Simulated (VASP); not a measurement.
# H4CN2O (P-42_1m) in VASP: notebook

Aim: see how the results for H4CN2O move with the level of theory and the settings. Levels: PBE, r2SCAN. Tasks: electric field gradients.

Program: VASP 6.6.1. These are calculated values, not measurements. Logs are shortened: lines on timing, memory, paths and dates and some standing lists are left out, and cuts for length are marked.

### 1 Starting point

Symmetry: P-42_1m, No. 113, tetragonal system. The conventional cell has a = 5.578 Å, b = 5.578 Å, c = 4.686 Å, α = 90.00°, β = 90.00°, γ = 90.00°. H (site symmetry m) is surrounded by 1 N at 1.00 Å. H (site symmetry m) is surrounded by 1 N at 1.00 Å. Around C (site symmetry 2mm) lie 1 O at 1.26 Å and 2 N at 1.34 Å. N (site symmetry m) has 2 H at 1.00 Å as nearest neighbours. O (site symmetry 2mm) has 1 C at 1.26 Å as nearest neighbours.

### 2 Electric field gradients, PBE

Input file INCAR:

```
SYSTEM = H4CN2O
  ALGO = Normal
  EDIFF = 1E-8
  ENCUT = 520
  GGA = PE
  ISIF = 2
  ISMEAR = -1
  LASPH = .TRUE.
  LCHARG = .FALSE.
  LEFG = .TRUE.
  LREAL = Auto
  LWAVE = .FALSE.
  NBANDS = 38
  NELM = 80
  PREC = Accurate
  SIGMA = 0.02
```

Input file KPOINTS:

```
k-points
0
G
  4 4 5
  0 0 0
```

Input file POSCAR:

```
H4CN2O
1.0
    5.5780000000      0.0000000000      0.0000000000
    0.0000000000      5.5780000000      0.0000000000
    0.0000000000      0.0000000000      4.6860000000
H C N O
8 2 4 2
Direct
    0.2549000000      0.7549000000      0.2851000000
    0.7549000000      0.7451000000      0.7149000000
    0.7451000000      0.2451000000      0.2851000000
    0.2451000000      0.2549000000      0.7149000000
    0.1425000000      0.6425000000      0.9648000000
    0.6425000000      0.8575000000      0.0352000000
    0.8575000000      0.3575000000      0.9648000000
    0.3575000000      0.1425000000      0.0352000000
    0.0000000000      0.5000000000      0.3282400000
    0.5000000000      0.0000000000      0.6717600000
    0.1447700000      0.6447700000      0.1785000000
    0.6447700000      0.8552300000      0.8215000000
    0.8552300000      0.3552300000      0.1785000000
    0.3552300000      0.1447700000      0.8215000000
    0.0000000000      0.5000000000      0.5962300000
    0.5000000000      0.0000000000      0.4037700000
```

Potentials or basis: VASP PAW PBE potentials, release 64 (H, C, N, O).

The run is started by

```console
cat potpaw_PBE.64/H/POTCAR potpaw_PBE.64/C/POTCAR potpaw_PBE.64/N/POTCAR potpaw_PBE.64/O/POTCAR > POTCAR
mpirun -np 1 vasp_std > vasp.out
```

OUTCAR:

```text
SYSTEM = H4CN2O
   EDIFF = 1E-8
   ENCUT = 520
   GGA = PE
   ISIF = 2
   ISMEAR = -1
   LASPH = .TRUE.
   LREAL = Auto
   NELM = 80
   PREC = Accurate

 ion  position               nearest neighbor table
   1  0.255  0.755  0.285-  11 1.00
   2  0.755  0.745  0.715-  12 1.00
   3  0.745  0.245  0.285-  13 1.00
   4  0.245  0.255  0.715-  14 1.00
   5  0.142  0.642  0.965-  11 1.00
   6  0.642  0.858  0.035-  12 1.00
   7  0.858  0.358  0.965-  13 1.00
   8  0.358  0.142  0.035-  14 1.00
   9  0.000  0.500  0.328-  15 1.26  13 1.34  11 1.34
  10  0.500  0.000  0.672-  16 1.26  14 1.34  12 1.34
  11  0.145  0.645  0.178-   5 1.00   1 1.00   9 1.34
  12  0.645  0.855  0.822-   6 1.00   2 1.00  10 1.34
  13  0.855  0.355  0.178-   7 1.00   3 1.00   9 1.34
  14  0.355  0.145  0.822-   8 1.00   4 1.00  10 1.34
  15  0.000  0.500  0.596-   9 1.26
  16  0.500  0.000  0.404-  10 1.26

  LATTYP: Found a simple tetragonal cell.
 ALAT       =     5.5780000000
 C/A-ratio  =     0.8400860523

  Lattice vectors:

 A1 = (   5.5780000000,   0.0000000000,   0.0000000000)
 A2 = (   0.0000000000,   5.5780000000,   0.0000000000)
 A3 = (   0.0000000000,   0.0000000000,   4.6860000000)

Analysis of symmetry for initial positions (statically):
=====================================================================
 Subroutine PRICEL returns:
 Original cell was already a primitive cell.

 Routine SETGRP: Setting up the symmetry group for a
 simple tetragonal supercell.

 Subroutine GETGRP returns: Found  8 space group operations
 (whereof  4 operations were pure point group operations)
 out of a pool of 16 trial point group operations.

The static configuration has the point symmetry S_4 .
 The point group associated with its full space group is D_2d.

Analysis of symmetry for dynamics (positions and initial velocities):
=====================================================================
 Subroutine PRICEL returns:
 Original cell was already a primitive cell.

 Routine SETGRP: Setting up the symmetry group for a
 simple tetragonal supercell.

 Subroutine GETGRP returns: Found  8 space group operations
 (whereof  4 operations were pure point group operations)
 out of a pool of 16 trial point group operations.

The dynamic configuration has the point symmetry S_4 .
 The point group associated with its full space group is D_2d.

 Subroutine INISYM returns: Found  8 space group operations
 (whereof  4 operations are pure point group operations),
 and found     1 'primitive' translations

----------------------------------------------------------------------------------------

                                     Primitive cell

  volume of cell :     145.8006

  direct lattice vectors                    reciprocal lattice vectors
     5.578000000  0.000000000  0.000000000     0.179275726  0.000000000  0.000000000
     0.000000000  5.578000000  0.000000000     0.000000000  0.179275726  0.000000000
     0.000000000  0.000000000  4.686000000     0.000000000  0.000000000  0.213401622

  length of vectors
     5.578000000  5.578000000  4.686000000     0.179275726  0.179275726  0.213401622

  position of ions in fractional coordinates (direct lattice)
     0.254900000  0.754900000  0.285100000
     0.754900000  0.745100000  0.714900000
     0.745100000  0.245100000  0.285100000
     0.245100000  0.254900000  0.714900000
     0.142500000  0.642500000  0.964800000
     0.642500000  0.857500000  0.035200000
[... 8 lines left out ...]
     0.000000000  0.500000000  0.596230000
     0.500000000  0.000000000  0.403770000

  ion indices of the primitive-cell ions
   primitive index   ion index
                 1           1
                 2           2
                 3           3
[... 79 lines left out ...]
   LREAL  =      T    real-space projection
   EDIFFG = 0.1E-06   stopping-criterion for IOM
   NSW    =      0    number of steps for IOM
   IBRION =     -1    ionic relax: 0-MD 1-quasi-New 2-CG
   NFREE  =      0    steps in history (QN), initial steepest desc. (CG)
   ISIF   =      2    stress and relaxation
   ISYM   =      2    0-nonsym 1-usesym 2-fastsym
   POTIM  = 0.5000    time-step for ionic-motion
   TEBEG  =    0.0;   TEEND  =   0.0 temperature during run
   PSTRESS=    0.0 pullay stress
   NELECT =      48.0000    total number of electrons
   NUPDOWN=      -1.0000    fix difference up-down
   EMIN   =  10.00;   EMAX   =-10.00  energy-range for DOS
   EFERMI =   0.00;   METHOD = LEGACY
   ISMEAR =    -1;   SIGMA  =   0.02  broadening in eV -4-tet -1-fermi 0-gaus
   EFERMI_NEDOS =   21; number of points for ismear=-14 and -15
   IALGO  =     38    algorithm
   IMIX   =      4    mixing-type and parameters
     AMIX     =   0.40;   BMIX     =  1.00
     AMIX_MAG =   1.60;   BMIX_MAG =  1.00
  volume/ion in A,a.u.               =       9.11        61.49
  Fermi-wavevector in a.u.,A,eV,Ry     =   1.130409  2.136163 17.385847  1.277824
  Thomas-Fermi vector in A             =   2.267105
   LORBIT       =      0    0 simple, 1 ext, 2 COOP (PROOUT), +10 PAW based schemes
   GGA     = PE    functional components
   LHFCALC =     F    Hartree Fock is set to
   AEXX    =    0.0000 exact exchange contribution
   IVDW    =     0    specifies the selected vdW correction
   LEPSILON=     F    determine dielectric tensor
   LRPA    =     F    only Hartree local field effects (RPA)
 non-spin polarized calculation
  energy-cutoff  :      520.00
  volume of cell :      145.80
 maximum number of plane-waves:      3957
 NGX is ok and might be reduce to    42
   NGX = 21   NGY = 21   NGZ = 17

 number of electron      47.9999986 magnetization

 Free energy of the ion-electron system (eV)
  ---------------------------------------------------
  ext. energy  EPLUGINS =         0.00000000
  ---------------------------------------------------
  free energy    TOTEN  =       -97.26970022 eV

  energy without entropy =      -97.26970022  energy(sigma->0) =      -97.26970022

 E-fermi :  -0.7185     XC(G=0):  -7.9057

 val. band max:       -1.1771672140   @ k =   0.0000   0.0000   0.0000
 cond. band min:       4.0058435290   @ k =   0.0000   0.0000   0.0000
 fundamental gap:      5.1830107430
 Fermi energy:        -0.7184979459

 k-point     1 :       0.0000    0.0000    0.0000
  band No.  band energies     occupation
      1     -21.7726      2.00000
      2     -21.5885      2.00000
      3     -18.2211      2.00000
      4     -18.1882      2.00000
      5     -17.1443      2.00000
      6     -17.1443      2.00000
[... 691 lines left out ...]
     35      10.6397      0.00000
     36      10.6397      0.00000
 [bands above 36 left out]

------------------------ aborting loop because EDIFF is reached ----------------------------------------

  FORCE on cell =-STRESS in cart. coord.  units (eV):
  Direction    XX          YY          ZZ          XY          YZ          ZX
  --------------------------------------------------------------------------------------
  -------------------------------------------------------------------------------------
  Total        3.4027165      3.4027165      7.8442427      0.0000000      0.0000000     -0.0000000
  in kB       37.3918581     37.3918581     86.1990150      0.0000000      0.0000000     -0.0000000
  external PRESSURE =      53.6609104 kB  Pullay stress =       0.0000000 kB

 VOLUME and BASIS-vectors are now :
 -----------------------------------------------------------------------------
  energy-cutoff  :      520.00
  volume of cell :      145.80
      direct lattice vectors                 reciprocal lattice vectors
     5.578000000  0.000000000  0.000000000     0.179275726  0.000000000  0.000000000
     0.000000000  5.578000000  0.000000000     0.000000000  0.179275726  0.000000000
     0.000000000  0.000000000  4.686000000     0.000000000  0.000000000  0.213401622

 POSITION                                       TOTAL-FORCE (eV/Angst)
 -----------------------------------------------------------------------------------
      1.42183      4.21083      1.33598         0.502456      0.502456      0.221159
      4.21083      4.15617      3.35002         0.502456     -0.502456     -0.221159
      4.15617      1.36717      1.33598        -0.502456     -0.502456      0.221159
      1.36717      1.42183      3.35002        -0.502456      0.502456     -0.221159
      0.79486      3.58386      4.52105         0.046929      0.046929     -0.730051
      3.58386      4.78314      0.16495         0.046929     -0.046929      0.730051
[... 8 lines left out ...]
      0.00000      2.78900      2.79393        -0.000000     -0.000000      1.277288
      2.78900      0.00000      1.89207        -0.000000     -0.000000     -1.277288
 -----------------------------------------------------------------------------------
    total drift:                                0.000000      0.000000      0.000000

  FREE ENERGIE OF THE ION-ELECTRON SYSTEM (eV)
  ---------------------------------------------------
  free  energy   TOTEN  =       -97.2697002176 eV

  energy  without entropy=      -97.2697002176  energy(sigma->0) =      -97.26970022

 Electric field gradients (V/A^2)
---------------------------------------------------------------------
 ion       V_xx      V_yy      V_zz      V_xy      V_xz      V_yz
---------------------------------------------------------------------
   1       1.013     1.013    -2.026    22.754    16.132    16.132
   2       1.013     1.013    -2.026   -22.754   -16.132    16.132
   3       1.013     1.013    -2.026    22.754   -16.132   -16.132
   4       1.013     1.013    -2.026   -22.754    16.132   -16.132
   5     -18.686   -18.686    37.371     3.192     0.098     0.098
   6     -18.686   -18.686    37.371    -3.192    -0.098     0.098
[... 8 lines left out ...]
  15     -59.101   -59.101   118.202   -63.093    -0.000    -0.000
  16     -59.101   -59.101   118.202    63.093    -0.000     0.000
---------------------------------------------------------------------

 Electric field gradients after diagonalization (V/A^2)
 (convention: |V_zz| > |V_xx| > |V_yy|)
----------------------------------------------------------------------
 ion       V_xx      V_yy      V_zz     asymmetry (V_yy - V_xx)/ V_zz
----------------------------------------------------------------------
   1     -21.741   -15.336    37.077       0.173
   2     -21.741   -15.336    37.077       0.173
   3     -21.741   -15.336    37.077       0.173
   4     -21.741   -15.336    37.077       0.173
   5     -21.877   -15.494    37.372       0.171
   6     -21.877   -15.494    37.372       0.171
[... 8 lines left out ...]
  15     118.202     3.992  -122.193       0.935
  16     118.202     3.992  -122.193       0.935
----------------------------------------------------------------------

           NMR quadrupolar parameters

 Cq : quadrupolar parameter    Cq=e*Q*V_zz/h
 eta: asymmetry parameters     (V_yy - V_xx)/ V_zz
 Q  : nuclear electric quadrupole moment in mb (millibarn)
----------------------------------------------------------------------
 ion       Cq(MHz)       eta       Q (mb)
----------------------------------------------------------------------
   1       0.090       0.173       1.000
   2       0.090       0.173       1.000
   3       0.090       0.173       1.000
   4       0.090       0.173       1.000
   5       0.090       0.171       1.000
   6       0.090       0.171       1.000
[... 8 lines left out ...]
  15      -0.295       0.935       1.000
  16      -0.295       0.935       1.000
----------------------------------------------------------------------
```

Wall time 2.1 min (1 thread of Intel Xeon Platinum 8488C (Sapphire Rapids), shared host); peak memory 0.26 GiB.

What came out:

| Quantity | Value |
| --- | --- |
| Free energy | -97.2697 eV |
| Pressure | 5.4 GPa |
| Largest force | 1.277 eV/Å |
| Band gap on the k mesh | 5.18 eV, direct |

Forces in eV/Å, atoms in the order of the input:
```
H    0.502  0.502  0.221
H    0.502 -0.502 -0.221
H   -0.502 -0.502  0.221
H   -0.502  0.502 -0.221
H    0.047  0.047 -0.730
H    0.047 -0.047  0.730
H   -0.047 -0.047 -0.730
H   -0.047  0.047  0.730
C    0.000  0.000 -0.703
C    0.000  0.000  0.703
N   -0.084 -0.084  0.211
N   -0.084  0.084 -0.211
N    0.084  0.084  0.211
N    0.084 -0.084 -0.211
O    0.000  0.000  1.277
O    0.000  0.000 -1.277
```

Electric field gradients, principal values (V/Å²):
```tsv
atom	Vxx	Vyy	Vzz
1 H	-15.336	-21.741	37.077
2 H	-15.336	-21.741	37.077
3 H	-15.336	-21.741	37.077
4 H	-15.336	-21.741	37.077
5 H	-15.494	-21.877	37.372
6 H	-15.494	-21.877	37.372
7 H	-15.494	-21.877	37.372
8 H	-15.494	-21.877	37.372
9 C	-16.126	-18.730	34.856
10 C	-16.126	-18.730	34.856
11 N	26.553	48.093	-74.646
12 N	26.553	48.093	-74.646
13 N	26.553	48.093	-74.646
14 N	26.553	48.093	-74.646
15 O	3.992	118.202	-122.193
16 O	3.992	118.202	-122.193
```

Caveat: the standard files for N, O and F lose accuracy on very short bonds; an odd mesh through Γ misses points on the zone boundary, where band edges often lie; forces of over 1 eV/Å show positions far from the minimum, so gaps and moduli don't describe the material at rest.

[end of part 1 of 2]
